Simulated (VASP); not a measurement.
SrC2:

```
Sr C
1.0
     3.52275   -2.23405    0.00000
     3.52275    2.23405    0.00000
    -2.27466    0.00000    7.33918
Sr C
2 4
Direct
  0.18330 0.81670 0.75000
  0.81670 0.18330 0.25000
  0.44300 0.11300 0.56100
  0.88700 0.55700 0.93900
  0.55700 0.88700 0.43900
  0.11300 0.44300 0.06100
```

```yaml
Program: VASP 6.6.1
Task: single point
Functional: PBE
Potentials_or_basis: VASP PAW PBE potentials, release 64 (Sr_sv, C)
Cutoff: 520 eV
k_mesh: 7 × 7 × 4
Occupations: fermi-dirac, width 0.05 eV
Spin: no spin polarisation
```

On this cell: pressure 8.6 GPa; largest force 7.917 eV/Å; band gap on the k mesh 2.54 eV, indirect (least direct gap 2.81 eV).

The same run follows on a disturbed copy (atoms moved at random, drawn with an rms of 0.05 Å):

```
Sr C
1.0
     3.52275   -2.23405    0.00000
     3.52275    2.23405    0.00000
    -2.27466    0.00000    7.33918
Sr C
2 4
Cartesian
  1.8538 1.4065 5.4666
  2.9557 -1.4636 1.8499
  0.6921 -0.7519 4.1271
  2.9429 -0.6953 6.9190
  4.1131 0.7612 3.1933
  1.8139 0.7215 0.4004
```

Q: What changes?

A: The energy moves by +23.0 meV/atom; pressure 9.3 GPa; largest force 10.067 eV/Å; band gap on the k mesh 2.53 eV, indirect (least direct gap 2.81 eV).

Forces on the atoms (eV/Å):
```
Sr  -0.152 -0.096  0.423
Sr   0.065  0.314 -0.421
C    0.690  4.725  5.569
C   -0.911  7.014 -7.029
C   -0.701 -4.820 -5.568
C    1.009 -7.137  7.027
```

Stress tensor (GPa, compression positive):
```
 0.61 -0.53  1.26
-0.53 10.74 -2.17
 1.26 -2.17 16.54
```

Caveats: the standard files for N, O and F lose accuracy on very short bonds; an odd mesh through Γ misses points on the zone boundary, where band edges often lie; forces of over 1 eV/Å show positions far from the minimum, so gaps and moduli don't describe the material at rest (some runs).

Run times: of two timed runs behind this (PBE single point; inputs of 6 atoms), the shorter took 2.3 min of wall time and the longer 4.4 min, on one MPI rank of Intel Xeon Platinum 8488C (Sapphire Rapids). Launch command: `mpirun -np 1 vasp_std > vasp.out`. The hosts were shared with other jobs.
